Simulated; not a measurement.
# Polymorphs of RbZn4As3

These are results of an electronic-structure code, DFT PBE, scalar-relativistic, plane waves, PAW, not measurements. Settings: cutoff 420 eV, Γ-centred meshes no coarser than 0.19 Å⁻¹ for metals and 0.3 Å⁻¹ for insulators (2π included), Gaussian smearing.

These are static lattice energies at zero pressure. Only the structures computed here compete, so a lower one can exist. For metals, differences of a few meV/atom aren't resolved. No run is spin-polarised.

```json
{"#": "1", "started from": "database cell", "space group": "P4/mmm (No. 123)", "atoms": "8", "V (Å³/atom)": "23.3", "ΔE (meV/atom)": "0", "gap on mesh (eV)": "0.00"}
{"#": "2", "started from": "sites of a reported Tl3VS4 cell, changed", "space group": "Im-3m (No. 229)", "atoms": "8", "V (Å³/atom)": "20.6", "ΔE (meV/atom)": "668", "gap on mesh (eV)": "0.00"}
```

The lowest structure: Space group P4/mmm (No. 123), tetragonal, a = 4.202 Å, c = 10.541 Å. Around Rb lie 8 As at 3.71 Å, 8 Zn at 4.18 Å and 4 Rb at 4.20 Å; around Zn lie 2 As at 2.52 Å, 2 As at 2.67 Å, 4 Zn at 2.97 Å and 1 Zn at 3.31 Å; around As on Wyckoff site h (2 atoms of the primitive cell) lie 4 Zn at 2.52 Å; As on Wyckoff site a (1 atom of the primitive cell) is coordinated by 8 Zn at 2.67 Å. Its energy against the elements is -0.29 eV/atom. Formation energies are uncorrected and refer to the lowest elemental structures computed at the same level.

```
Rb Zn As
1.0
     4.20240    0.00000    0.00000
     0.00000    4.20240    0.00000
     0.00000    0.00000   10.54067
Rb Zn As
1 4 3
Direct
  0.00000 0.00000 0.50000
  0.00000 0.50000 0.15693
  0.50000 0.00000 0.15693
  0.00000 0.50000 0.84307
  0.50000 0.00000 0.84307
  0.50000 0.50000 0.28916
  0.50000 0.50000 0.71084
  0.00000 0.00000 0.00000
```

The second: Space group Im-3m (No. 229), cubic, a = 6.909 Å. Rb has 8 Zn at 2.99 Å and 6 As at 3.45 Å; Zn has 2 Rb at 2.99 Å, 6 As at 2.99 Å and 6 Zn at 3.45 Å; As is coordinated by 8 Zn at 2.99 Å, 2 Rb at 3.45 Å and 4 As at 3.45 Å.

(1) At what pressure would number 2, the only denser structure, take over if both were incompressible?

## Answers

(1) ΔE/ΔV is 668 meV/atom over 23.27 − 20.61 Å³/atom, about 40 GPa. This crude estimate ignores compression.

Run times: 9 of the runs behind this took 3.1 s to 5.7 min of wall time each (median 57 s), on 1 to 2 threads of Arm Neoverse V1 (where recorded). Launch command of the longest: `dft run input.yaml --threads 1 --pin off --max-ram 2560MiB --backend cpu --events-out ev --progress --plain --runs-dir out`. Some hosts were shared, so the times are rough. The program was a development build.
